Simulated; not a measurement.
**PtSeS: course of a relaxation**

Theory: DFT PBE, scalar-relativistic, plane waves, PAW. (420 eV cutoff, 9×9×4 k-mesh, Gaussian smearing of 0.02 eV, no spin polarisation)

What was changed: shear of c along a, cell held, atoms relaxed: +1.0 %.

Spin–orbit coupling is left out, which can shift energies with elements as heavy as these.

Input:

```yaml
crystal:
  lattice:
    - [3.6644000867, 0.0, 0.0]
    - [-1.8322000433, 3.1734635647, 0.0]
    - [0.0629183258, 0.0, 6.2918325822]
  atoms:
    - { symbol: Pt, position: [0.3333333333, 0.6666666667, 0.0069142668] }
    - { symbol: Se, position: [0.0, 0.0, 0.7949151995] }
    - { symbol: S, position: [0.6666666667, 0.3333333333, 0.1981705338] }
basis:
  ecutwfc: 420
kpoints:
  mp_grid: { grid: [9, 9, 4] }
hamiltonian:
  xc: pbe
scf:
  occupations: { method: gaussian, width: 0.02 }
output:
  forces: true
  stress: true
  eigenvalues: true
relax:
  adjacent_minimum: "off"
  f_tol: 0.008
  max_steps: 40
```

F is the free energy.

Steps:

| step | F − F(1) (eV) | largest force component (eV/Å) |
| --- | --- | --- |
| 1 | 0.0000 | 0.123 |
| 2 | -0.0014 | 0.042 |
| 3 | -0.0014 | 0.002 |
| 4 | -0.0014 | 0.002 |

Relaxed structure:

```
CELL_PARAMETERS angstrom
3.66440 0.00000 0.00000
-1.83220 3.17346 0.00000
0.06292 0.00000 6.29183
ATOMIC_POSITIONS crystal
Pt 0.33324 0.66667 0.00692
Se 0.00350 0.00000 0.79490
S 0.66327 0.33334 0.19818
```

It takes space group P1 (No. 1, triclinic). The conventional cell has a = 3.664 Å, b = 3.664 Å, c = 6.292 Å, α = 89.71°, β = 89.43°, γ = 60.00°. Pt (site symmetry 1) has 3 S at 2.43 Å and 3 Se at 2.50 Å as nearest neighbours. Se (site symmetry 1) has 3 Pt at 2.50 Å as nearest neighbours. Around S (site symmetry 1) lie 3 Pt at 2.43 Å.

The run converged. The run took of the order of 70 core-seconds.